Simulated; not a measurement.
The system is Ti3In.

```
CELL_PARAMETERS angstrom
-2.04427 2.04427 4.36737
2.04427 -2.04427 4.36737
2.04427 2.04427 -4.36737
ATOMIC_POSITIONS crystal
In 0.00000 0.00000 0.00000
Ti 0.50000 0.50000 0.00000
Ti 0.25000 0.75000 0.50000
Ti 0.75000 0.25000 0.50000
```

The cell comes from a database or a generator and needn't be the stable form of this composition.

- Program: an electronic-structure code
- Task: relaxation of cell and atoms
- Functional: BLYP
- Potentials or basis: built-in PAW
- Cutoff: 420 eV (not typed: the program's choice for these potentials)
- k mesh: 9 × 9 × 9
- Occupations: fermi-dirac, width 0.05 eV
- Spin: no spin polarisation

At the start: volume 18.25 Å³/atom.

Q: Where does the relaxation end?

A: It ends after 4 steps and the volume is 18.79 Å³/atom (+3.0 %); space group I4/mmm (No. 139, to 0.05 Å).

The path:
```csv
step,energy change (eV),largest force (eV/Å),volume (Å³)
1,0.0000,0.0000,73.01
2,-0.0202,0.0000,75.31
3,-0.0203,0.0000,75.17
4,-0.0207,0.0000,75.17
```

Final structure:
```
In Ti
1.0
    -2.05885    2.05885    4.43309
     2.05885   -2.05885    4.43309
     2.05885    2.05885   -4.43309
In Ti
1 3
Direct
  0.00000 0.00000 0.00000
  0.50000 0.50000 0.00000
  0.25000 0.75000 0.50000
  0.75000 0.25000 0.50000
```

Caveat: the plane-wave basis is chosen anew once the cell has moved, so the energies of steps on either side of that aren't comparable; the PAW data sets come from PBE, with cores solved anew for the run's functional, which leaves a small shift of forces and pressure.

The BLYP cell relaxation behind this (4 atoms in its input) took 25 s of wall time on 2 threads of Arm Neoverse V2, with a peak memory of 0.46 GiB. Launch command: `dft run input.yaml --threads 2 --pin off --max-ram 5632MiB --backend cpu --events-out ev --progress --plain --runs-dir out`. The host was shared, so the time is rough. The program was a development build.
